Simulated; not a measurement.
TiRh: moving Ti off its site

TiRh, P4/mmm, a = 2.988 Å, c = 3.350 Å (as given, not relaxed at this level: -6.7 GPa). The structure is a COD entry; whether it is the stable form wasn't checked. The program: PBEsol, PAW, 420 eV, Γ-centred 16×16×14 mesh on 2 atoms, Gaussian smearing 0.15 eV; no spin polarisation.

```xyz
2
Lattice="2.9880 0.0000 0.0000 0.0000 2.9880 0.0000 0.0000 0.0000 3.3500" Properties=species:S:1:pos:R:3 pbc="T T T"
Ti    1.4940    1.4940    1.6750
Rh    0.0000    0.0000    0.0000
```

Atom 1 (Ti) moves by x along the unit vector (0.000, 1.000, 0.000), with its periodic images; all else is held. y is the free energy of the cell over the start, F the force along the path summed over the moved atoms. Symmetry makes y even in x.

```
  x (Å) y (meV) F (eV/Å)
-0.5000    374.4      1.50
-0.2500    105.9      0.80
 0.0000      0.0      0.00
 0.0625      6.9     -0.22
 0.1250     27.5     -0.43
 0.1875     61.0     -0.63
 0.3125    160.5     -0.93
 0.3750    221.8     -1.03
 0.4375        ?         ?
```

Task: Fit y = c2 x² + c4 x⁴ to the energies of the other rows, give the force constant, and predict energy and force of the missing row.

Result: Least squares on the rows shown. y = 1727.3 x² − 929.07 x⁴. The force constant is 2 c2 = 3.45 eV/Å², for the cell as given, at -6.7 GPa (for all images moving together, not for a lone atom). The force −dy/dx at the missing row is -1.20 eV/Å (computed -1.20). With a term in x⁶ added, the coefficient of x² becomes 1817, 5 % more, which shows how far this figure hangs on the form. At x = 0.4375 the fit asked for gives 296.6 meV. The run gave 290.7 meV, so the fit is 5.9 meV too high, 1.6 % of the span of the series, against an rms of 1.4 meV on the fitted rows. With a term in x⁶ added, a fit to the same known rows predicts 293.0 meV, so most of the miss is curvature that the known rows already hold.

Timing: 9 of the runs behind this (PBEsol single point; inputs of 2 atoms) took 13 to 31 s of wall time each (median 23 s), on one thread of Arm Neoverse V1 or Arm Neoverse V2. Launch command: `dft run input.yaml --threads 1 --pin off --max-ram 2560MiB --backend cpu --events-out ev --progress --plain --runs-dir out`. The hosts were shared, so the times are rough. The program was a development build.
